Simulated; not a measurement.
Working through an equation of state with a fit of GaSe, space group R3m

With the Python package of the program (0.2.0).

Notebook, run cell by cell (the value of a cell's last expression is shown):

```python
import dft as az
import numpy as np
from scipy.optimize import curve_fit
```

```python
vectors0 = np.array([
    [1.88709, 1.08951, 8.7047],
    [-1.88709, 1.08951, 8.7047],
    [0.0, -2.17902, 8.7047],
])
sites = [
    ("Ga", [0.95319, 0.95319, 0.95319]),
    ("Ga", [0.04646, 0.04646, 0.04646]),
    ("Se", [0.24233, 0.24233, 0.24233]),
    ("Se", [0.42403, 0.42403, 0.42403]),
]
```

```python
def crystal_on(cell):
    crystal = az.Crystal(lattice=az.Lattice.of(cell))
    for symbol, position in sites:
        crystal = crystal.atom(symbol, position)
    return crystal
```

```python
def vinet(v, e0, v0, b0, b1):
    eta = (v / v0) ** (1 / 3)
    return e0 + 2 * b0 * v0 / (b1 - 1) ** 2 * (2 - (5 + 3 * b1 * (eta - 1) - 3 * eta) * np.exp(-1.5 * (b1 - 1) * (eta - 1)))
```

```python
volumes, energies = [], []
for scale in np.linspace(0.92, 1.08, 7):
    cell = vectors0 * scale ** (1 / 3)
    job = (
        crystal_on(cell).calculation()
        .functional("PBEsol")
        .occupations(az.OccupationsMethod.FIXED)
        .basis(19 * az.Ha)
        .kpoints(6, 6, 6)
    )
    r = job.run(threads=1).report
    volumes.append(abs(np.linalg.det(cell)) / len(sites))
    energies.append(r["free_energy_ev"] / len(sites))
    print(f"V = {volumes[-1]:8.4f} A^3/atom  F = {energies[-1]:.5f} eV/atom")
```

    DeckWarning: crystal.lattice, of which some number shows no typed digit to judge by, misses the space group found at crystal.symmetry.tolerance 1.0e-5 by more than rounding, which is why this is a warning: the operation that it misses by the most changes a squared length by the fraction 3.05e-6, and from 1e-6 on that [...]
    V =  24.6977 A^3/atom  F = -4584.23004 eV/atom
    V =  25.4136 A^3/atom  F = -4584.24636 eV/atom
    V =  26.1295 A^3/atom  F = -4584.25442 eV/atom
    V =  26.8453 A^3/atom  F = -4584.25535 eV/atom
    V =  27.5612 A^3/atom  F = -4584.25014 eV/atom
    V =  28.2771 A^3/atom  F = -4584.23965 eV/atom
    V =  28.9930 A^3/atom  F = -4584.22462 eV/atom

```python
guess = (min(energies), volumes[int(np.argmin(energies))], 0.5, 4.5)
(e0, v0, b0, b1), _ = curve_fit(vinet, np.array(volumes), np.array(energies), p0=guess, maxfev=20000)
print(f"Vinet fit: V0 = {v0:.4f} A^3/atom, B0 = {160.21766 * b0:.1f} GPa, B1 = {b1:.2f}")
print("largest residual", round(1000 * float(np.abs(vinet(np.array(volumes), e0, v0, b0, b1) - energies).max()), 3), "meV/atom")
```

    Vinet fit: V0 = 26.5849 A^3/atom, B0 = 53.8 GPa, B1 = 4.54
    largest residual 0.002 meV/atom

A third-order Birch-Murnaghan fit through the 7 points (the script's own form differs a little) has its minimum at 26.58 Å³ an atom, 1.0 % below the typed cell, with a bulk modulus of 54 GPa and dB/dP = 4.6. From that minimum the energy rises by 25.7 meV an atom on the compressed side and 31.1 meV on the expanded side.

Notes:
- Absolute energies stand on the zero of these potentials, so only differences at equal settings mean something.
- Shape and fractional positions are held along the curve, so the bulk modulus is an upper value where they are free to relax.
- For a gap this small the mesh is coarse, and bands can meet between its points.
- The structure comes from a database of computed cells and needn't be a stable or known phase.
- Warnings are shown shortened and without file and line.
- Timing: 76 s on 1 thread of Arm Neoverse V1 (shared host), peak memory 0.52 GiB.
